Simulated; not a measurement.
This script for an equation of state with a fit of GaAs, space group Imm2 with the Python package of the program (0.2.0) holds a mistake.

The script, `gaas.py`:
```python
"""Equation of state of GaAs."""

import logging
import sys
import warnings

import dft as az
import numpy as np
from pymatgen.analysis.eos import EOS

logging.basicConfig(stream=sys.stdout, format="%(levelname)s:%(name)s:%(message)s")
log = logging.getLogger("dft_job")
log.setLevel(logging.INFO)

vectors0 = np.array([
    [-2.47805, 2.6317, 1.48483],
    [2.47805, -2.6317, 1.48483],
    [2.47805, 2.6317, -1.48483],
])
sites = [
    ("Ga", (0.60206, 0.10206, 0.5)),
    ("As", (0.95242, 0.95242, 0.0)),
]


def make_crystal(cell):
    crystal = az.Crystal(lattice=az.Lattice.of(cell))
    for symbol, position in sites:
        crystal = crystal.atom(symbol, position)
    return crystal

warnings.simplefilter("ignore", az.DeckWarning)

# scale the volume, keep shape and fractions
volumes, energies, pressures = [], [], []
for scale in np.linspace(0.88, 1.12, 7):
    cell = vectors0 * scale ** (1 / 3)
    calculation = (
        make_crystal(cell).calculation()
        .occupations("fixed")
        .functional("r2scan")
        .basis(600)
        .kpoints(8, 8, 8)
        .stress()
    )
    report = calculation.run().report
    volumes.append(abs(np.linalg.det(cell)) / len(sites))
    energies.append(report["free_energy_ev"] / len(sites))
    pressures.append(np.trace(report["stress_gpa"]) / 3)
    log.info(f"V = {volumes[-1]:8.4f} A^3/atom  F = {energies[-1]:.5f} eV/atom  P = {pressures[-1]:8.3f} GPa")

for form in ["murnaghan", "vinet"]:
    fit = EOS(eos_name=form).fit(volumes, energies)
    log.info(f"{form:18s} V0 {fit.v0:8.4f} A^3/atom  B0 {fit.b0_GPa:7.1f} GPa  B1 {fit.b1:5.2f}")
```

```console
$ python gaas.py
RunWarning: iter 1: σ=0 fill of 14 bands saw a band overlap (occupied 15.2415 eV > unoccupied 9.6849 eV) — on an unconverged iterate often a transient of an unconverged empty band; one that stands at the close is told there (band_overlap_at_count); if the run fails to converge, the spectrum is likely genuinely [...]
RunWarning: the bands overlap at the fill by count (14 filled at each k-point of a channel): the highest filled level, 15.294511 eV at k-index 70, stands 5.5101 eV over the lowest empty one, 9.784383 eV at k-index 74, so that a fill of the lowest levels lies lower and no gap is reported. A metal, or a carrier in a [...]
INFO:dft_job:V =  17.0426 A^3/atom  F = -4326.88475 eV/atom  P =   14.453 GPa
INFO:dft_job:V =  17.8173 A^3/atom  F = -4326.94190 eV/atom  P =    9.371 GPa
INFO:dft_job:V =  18.5919 A^3/atom  F = -4326.97699 eV/atom  P =    5.292 GPa
INFO:dft_job:V =  19.3666 A^3/atom  F = -4326.99435 eV/atom  P =    2.008 GPa
INFO:dft_job:V =  20.1413 A^3/atom  F = -4326.99743 eV/atom  P =   -0.639 GPa
INFO:dft_job:V =  20.9159 A^3/atom  F = -4326.98900 eV/atom  P =   -2.768 GPa
INFO:dft_job:V =  21.6906 A^3/atom  F = -4326.97134 eV/atom  P =   -4.474 GPa
INFO:dft_job:murnaghan          V0  19.9430 A^3/atom  B0    64.3 GPa  B1  4.36
INFO:dft_job:vinet              V0  19.9378 A^3/atom  B0    64.6 GPa  B1  4.61
```
(Warnings from the package without file and line, shortened, repeats left out.)

The script ran to its end, but the result can't be trusted. Why?

The fault: fixed occupations, though the bands overlap at this level of theory. The change:

```diff
--- before
+++ after
@@ -39,3 +39,3 @@
         make_crystal(cell).calculation()
-        .occupations("fixed")
+        .occupations("fermi_dirac", width=0.05)
         .functional("r2scan")
```

With that change:

`python gaas.py` gives:
```text
INFO:dft_job:V =  17.0426 A^3/atom  F = -4327.36940 eV/atom  P =    8.638 GPa
INFO:dft_job:V =  17.8173 A^3/atom  F = -4327.39932 eV/atom  P =    3.930 GPa
INFO:dft_job:V =  18.5919 A^3/atom  F = -4327.40904 eV/atom  P =    0.237 GPa
INFO:dft_job:V =  19.3666 A^3/atom  F = -4327.40288 eV/atom  P =   -2.666 GPa
INFO:dft_job:V =  20.1413 A^3/atom  F = -4327.38423 eV/atom  P =   -4.960 GPa
INFO:dft_job:V =  20.9159 A^3/atom  F = -4327.35569 eV/atom  P =   -6.772 GPa
INFO:dft_job:V =  21.6906 A^3/atom  F = -4327.31937 eV/atom  P =   -8.194 GPa
INFO:dft_job:murnaghan          V0  18.6463 A^3/atom  B0    77.0 GPa  B1  4.88
INFO:dft_job:vinet              V0  18.6509 A^3/atom  B0    77.5 GPa  B1  4.66
```

Caveats:
- Absolute energies stand on the zero of these potentials, so only differences at equal settings mean something.
- Shape and fractional positions are held along the curve, so the bulk modulus is an upper value where they are free to relax.
- For a metal this k-point mesh is coarse: on a finer one energies can move by several to tens of meV an atom and pressures by half a GPa or more, differences at one mesh by less.
- Pressure is positive in compression.
- This cell is a computed structure, which may not be the phase found in nature.
- Wall time of the script: 100 s on 1 thread of Intel(R) Xeon(R) Processor @ 2.30GHz, with other jobs on the host, peak memory 0.91 GiB.
